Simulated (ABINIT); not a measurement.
**SnS2 (Berndtite-2T): band structure with BP86**

SnS2 (Berndtite-2T):

```
CELL_PARAMETERS angstrom
3.63900 0.00000 0.00000
-1.81950 3.15147 0.00000
0.00000 0.00000 5.86800
ATOMIC_POSITIONS crystal
Sn 0.00000 0.00000 0.00000
S 0.66667 0.33333 0.75000
S 0.33333 0.66667 0.25000
```

```json
{
 "Program": "ABINIT 10.8.3 (patched build)",
 "Task": "band structure",
 "Functional": "BP86",
 "Potentials or basis": "JTH PAW PBE v2.0",
 "Cutoff": "544 eV",
 "k mesh": "8 × 8 × 5",
 "Occupations": "fermi-dirac, width 0.05 eV",
 "Spin": "no spin polarisation",
 "Fine-grid cutoff": "1088.46 eV",
 "Exchange and correlation inside the PAW spheres": "full angular mesh (pawxcdev 0, this build's default; the released program takes 1)"
}
```

```
Largest force                                         : 0.304 eV/Å
Band gap on the k mesh                                : 1.42 eV, indirect (least direct gap 1.90 eV)
Valence electrons inside the program's atomic spheres : Sn 11.94; S 3.57
```

Forces in eV/Å, atoms in the order of the input:
```
Sn   0.000  0.000  0.000
S    0.000  0.000 -0.304
S    0.000  0.000  0.304
```

Levels at the corners of the path, in eV from the valence-band top:
```csv
point,band 10,band 11,band 12,band 13,band 14,band 15,band 16,band 17
Γ,-0.67,-0.37,-0.37,-0.01,1.88,3.64,5.40,5.40
M,-2.77,-2.58,-1.06,-0.30,1.69,4.45,5.95,6.08
K,-3.57,-3.25,-1.44,-1.44,1.97,6.96,6.96,7.71
Γ,-0.67,-0.37,-0.37,-0.01,1.88,3.64,5.40,5.40
A,-0.76,-0.76,-0.23,-0.23,3.06,3.71,5.13,5.13
L,-2.42,-1.83,-0.75,-0.66,1.45,4.67,5.50,6.42
H,-4.10,-3.63,-0.36,-0.36,3.02,5.33,5.33,7.04
A,-0.76,-0.76,-0.23,-0.23,3.06,3.71,5.13,5.13
```

Run time: 82 s on 1 thread of AMD EPYC 9R14 (Zen 4), on a shared host, peak memory 0.15 GiB.

Caveat: the PAW data sets were made with another functional, which shifts forces and pressure a little; spin-orbit coupling is left out, which moves the levels of the heavy elements; an odd mesh through Γ misses points on the zone boundary, where band edges often lie.
